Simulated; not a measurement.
A sound run on TiAu (Pm-3m), free moments from the typed start (DFT, PBEsol, PAW with the program's default frozen-core files, scalar-relativistic):

```yaml
crystal:
  lattice:
    - [3.254, 0.0, 0.0]
    - [0.0, 3.254, 0.0]
    - [0.0, 0.0, 3.254]
  atoms:
    - { symbol: Ti, position: [0.5, 0.5, 0.5], spin: 1.0 }
    - { symbol: Au, position: [0.0, 0.0, 0.0] }
magnetization:
  spin_polarized: true
kpoints:
  mp_grid: { grid: [10, 10, 10] }
scf:
  occupations: { method: fermi_dirac, width: 0.05 }
  lower_state_search: "off"
hamiltonian:
  xc: pbesol
  pseudopotentials: { kind: paw }
output:
  forces: true
  stress: true
  eigenvalues: true
  populations: true
  dos: { projected: true, de: 0.1, e_range: [-8, 5] }
  write_density: true
  write_potential: true
  elf: true
  volumetric_format: npy
```

It converged in 20 iterations. Site moments (μB): Ti1 0.53, Au2 0.06. Cell moment 0.74 μB. Pressure -4.13 GPa.

The input is then changed, output keys apart:

```diff
-  mp_grid: { grid: [10, 10, 10] }
+  mp_grid: { grid: [10, 9, 11] }
+  max_iter: 60
```

What happens?

Self-consistency was reached. Free energy -15481.6810 eV against -15481.6768 eV, cell moment 0.79 μB, pressure -4.06 GPa. These settings were drawn wide on purpose, so the numbers show their effect and aren't offered as converged values. The fault put in on purpose is a mesh that breaks the symmetry; the log may name another complaint first.
```
Warning: crystal.symmetry: narrowed to the stabiliser of the k-point mesh — unitary ops 48 → 8; excluded 40 operations that carry a point of the 10×9×11 mesh (shift [0, 0, 0]) off the mesh (the run samples exactly the mesh kpoints.mp_grid names, as under crystal.symmetry.detect: false, and its converged state has the mesh's symmetry, not the crystal's; ε∞, the Born charges and the force constants  …
Engine: dft
Pseudopotentials: kind: paw
Pseudopotential: Ti, paw, valence charge 12, recommended cutoff 420 eV (normal), Ti.paw
Pseudopotential: Au, paw, valence charge 19, recommended cutoff 420 eV (normal), Au.paw
Functional definition: PBEsol
  exchange = pbesol_x
  correlation = pbesol_c
Crystal: 2 atoms, lattice volume = 34.455 Å³
Basis set: ecut = 420 eV, 691 PW (Γ), exchange–correlation on 48×48×48 points (8 copies of the dense FFT grid, shifted against one another)
Bands: 20, of which v1, the nominal top of the filled ones, is band 16 counted from 1 (15 counted from 0)
Symmetry: 8 space group operations
k-points: 180 of 990
Non-local potential: Ti, projectors of the file, l = 0: 3, l = 1: 2, l = 2: 3, l = 3: 1
Non-local potential: Au, projectors of the file, l = 0: 3, l = 1: 2, l = 2: 2, l = 3: 1
PAW form: soft (Blöchl's): semilocal exchange-correlation on the pseudo side does not see the compensation charge
PAW frozen core: Ti, regenerated for the run's functional, and the local potential with it (the file was generated under x = pbe(κ = 0.804, μ = 0.2195149727645171), c = pbe(β = 0.06672455060314922))
[...]
  max |Σ_I F_I| component: 0.00e0 eV/Å
--- Stress (GPa, compression-positive) ---
       -4.146542       0.000000       0.000000
        0.000000      -3.704791       0.000000
        0.000000       0.000000      -4.334590
  P = ⅓ Tr σ = -4.0620 GPa (-40.620 kbar)
--- Band table (eV; the first three rows and the last of 360) ---
  k-point 0 ↑: bands = ["-89.0606", "-40.4159", "-40.4143", "-40.4089", "-40.2590", "-16.5471", "-16.5426", "-16.5418", "8.4138", "10.9252", "10.9324", "12.8465", "12.8497", "12.8510", "17.1766", "17.1812", "18.9958", "18.9971", "18.9974", "23.7967"]
  k-point 1 ↑: bands = ["-89.0605", "-40.4234", "-40.4141", "-40.4088", "-40.2526", "-16.5577", "-16.5421", "-16.5413", "8.5589", "10.9750", "11.0106", "12.8144", "12.8176", "12.8731", "17.1018", "17.1990", "18.7897", "18.7913", "18.9562", "23.0484"]
  k-point 2 ↑: bands = ["-89.0604", "-40.4413", "-40.4136", "-40.4083", "-40.2378", "-16.5862", "-16.5406", "-16.5398", "8.9746", "11.0983", "11.2545", "12.7295", "12.7329", "12.9337", "16.8841", "17.2052", "18.3347", "18.3364", "18.8453", "21.5527"]
  k-point 179 ↓: bands = ["-89.0216", "-40.3926", "-40.3925", "-40.3888", "-39.6942", "-16.1111", "-16.1098", "-16.1036", "11.5399", "11.5793", "11.5893", "13.7959", "13.9109", "15.2848", "15.4778", "15.6243", "19.7445", "19.8030", "19.8142", "23.8589"]
--- Löwdin populations: 2 sites ---
  site symbol       q [e]    m [muB]
     0     Ti     11.8388     0.7210
     1     Au     18.7290     0.0335
  spilling = 0.013941 (of n_electrons = 31.000000)
```

Time and hardware: of two timed runs behind this (inputs of 2 atoms), the shorter took 12 s of wall time and the longer 28 s, on one thread of Arm Neoverse V1. Launch command: `dft run input.yaml --threads 1 --pin off --max-ram 3072MiB --backend cpu --events-out ev --progress --plain --runs-dir out`. The hosts were shared with other jobs. The program was a development build.
